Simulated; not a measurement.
# How much do the gradients of CaH₄Cl₂O₂ depend on the method?

Cell: a Materials Project structure (computed, not necessarily an observed phase).

```cif
data_CaH4Cl2O2
_symmetry_space_group_name_H-M 'Pbcn'
_symmetry_Int_Tables_number 60
_cell_length_a 5.8986
_cell_length_b 7.6007
_cell_length_c 12.1259
_cell_angle_alpha 90.000
_cell_angle_beta 90.000
_cell_angle_gamma 90.000
loop_
_atom_site_label
_atom_site_type_symbol
_atom_site_symmetry_multiplicity
_atom_site_Wyckoff_symbol
_atom_site_fract_x
_atom_site_fract_y
_atom_site_fract_z
Ca Ca 4 c 0.0000 0.7824 0.7500
H5 H 8 d 0.4013 0.7153 0.6033
H13 H 8 d 0.2547 0.8510 0.5355
Cl Cl 8 d 0.7190 0.5511 0.6351
O O 8 d 0.2620 0.7865 0.6055
```

One atom of each set is listed.

First run. All values are calculated (DFT, PBE, plane waves and PAW, scalar-relativistic, 420 eV cutoff, Γ-centred 4×3×2 k-points, Fermi–Dirac smearing 0.02 eV), not measured.

| site | V_zz (10²¹ V/m²) | η |
| --- | --- | --- |
| Ca | -3.19 | 0.24 |
| H5 | 3.60 | 0.14 |
| H13 | 3.68 | 0.13 |
| Cl | -3.30 | 0.26 |
| O | -14.86 | 0.73 |

Second run. The same atoms and settings, except that the functional is r2SCAN and the cutoff is 500 eV.

Problem. Given the first result, estimate the second.

Solution. 

```csv
site,V_zz,η,change of V_zz
Ca,-3.22,0.24,-0.03
H5,3.51,0.14,-0.09
H13,3.59,0.14,-0.09
Cl,-2.99,0.18,+0.31
O,-15.14,0.74,-0.28
```

The largest change of V_zz is on Cl, from -3.30 to -2.99. In per cent, |V_zz| changes by +1 on Ca, -3 to -2 on H, -9 on Cl, +2 on O (all sites that start above 0.5).

The lattice is static: at room temperature water may turn and average the couplings of its hydrogen.
For the second run: The largest force is 0.5 eV/Å, so the atoms aren't at the calculated equilibrium and relaxing them would move these values.

Timing: of two timed runs behind this (inputs of 36 atoms), the shorter took 2.2 min of wall time and the longer 5.1 min, on one thread of Arm Neoverse N1. Launch command: `dft run input.yaml --threads 1 --pin off --max-ram 2560MiB --backend cpu --events-out ev --progress --plain --runs-dir out`. The hosts were shared, and the program was a development build.
